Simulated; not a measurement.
**Notes on CsYCdSe$_{3}$**

```
Cs Y Cd Se
1.0
     4.26895    0.00000    0.00000
     2.13448   -7.96614    0.00000
     0.00000    0.00000  -11.14313
Cs Y Cd Se
2 2 2 6
Direct
  0.74239 0.51522 0.75000
  0.25761 0.48478 0.25000
  0.00000 0.00000 0.00000
  0.00000 0.00000 0.50000
  0.45766 0.08468 0.75000
  0.54234 0.91532 0.25000
  0.37962 0.24076 0.95493
  0.62038 0.75924 0.45493
  0.62038 0.75924 0.04507
  0.37962 0.24076 0.54507
  0.05921 0.88158 0.75000
  0.94079 0.11842 0.25000
```

Level: PBE, no spin polarisation; 420 eV; 6×6×3 Γ-centred mesh; fermi-dirac occupations (width 0.1 eV); the program, fixed geometry.

(1) Where is the largest force?

(2) Metal or insulator? Give the gap.

(3) What does the stress say?

(4) What is the character of the valence top and the conduction bottom?

(5) Is it stable against the elements?

Origin: a database entry at a rescaled volume.

## Answers

(1) The largest is on Se11 (and as large on other atoms): 0.12 eV/Å, components (0.00, 0.12, 0.00). It makes 127° with the line to a nearest neighbour, Cd5 at 2.68 Å.

(2) The gap is 2.17 eV, direct at the points sampled. A semilocal functional usually gives too small a gap.

(3) The pressure is 1.0 GPa (compression positive), so with the atoms held at these fractions the cell would first expand.

(4) Within 0.7 eV of the edges, the states project mainly on Se p (93 %) below the gap and on Y d (68 %) above it.

(5) -1.38 eV an atom against the elements' usual phases (free molecules for gases, crystals otherwise, with no correction for O₂ or N₂), so it is bound against them; other compounds may still compete. Relaxing would lower it.

The run behind this (12 atoms in its input) needed 3.6 min of wall time on one thread (processor not recorded). The program was a development build.
